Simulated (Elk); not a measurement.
The system is CdS (Hawleyite).

```
Cd S
1.0
     0.00000    2.91650    2.91650
     2.91650    0.00000    2.91650
     2.91650    2.91650    0.00000
Cd S
1 1
Direct
  0.00000 0.00000 0.00000
  0.75000 0.75000 0.75000
```

Base run:

```yaml
Program: Elk 11.2.3 (patched build)
Functional: PBEsol
Potentials_or_basis: APW+lo
rgkmax: 8
k_mesh: 8 × 8 × 8
Occupations: fermi-dirac, width 0.05 eV
Spin: no spin polarisation
```

Its results: band gap on the k mesh 1.00 eV, direct.

Q: The run is repeated on the same cell with these changes: functional from PBEsol to LDA. What comes out?

A: Band gap on the k mesh 0.86 eV, direct.

Caveats: some core charge leaks from the spheres.

Wall-clock times with 2 atoms in the input: LDA band structure, 17 s; PBEsol band structure, 21 s. They ran on 4 threads of Arm Neoverse V1. Each time covers all that its run computed. The hosts were shared with other jobs.
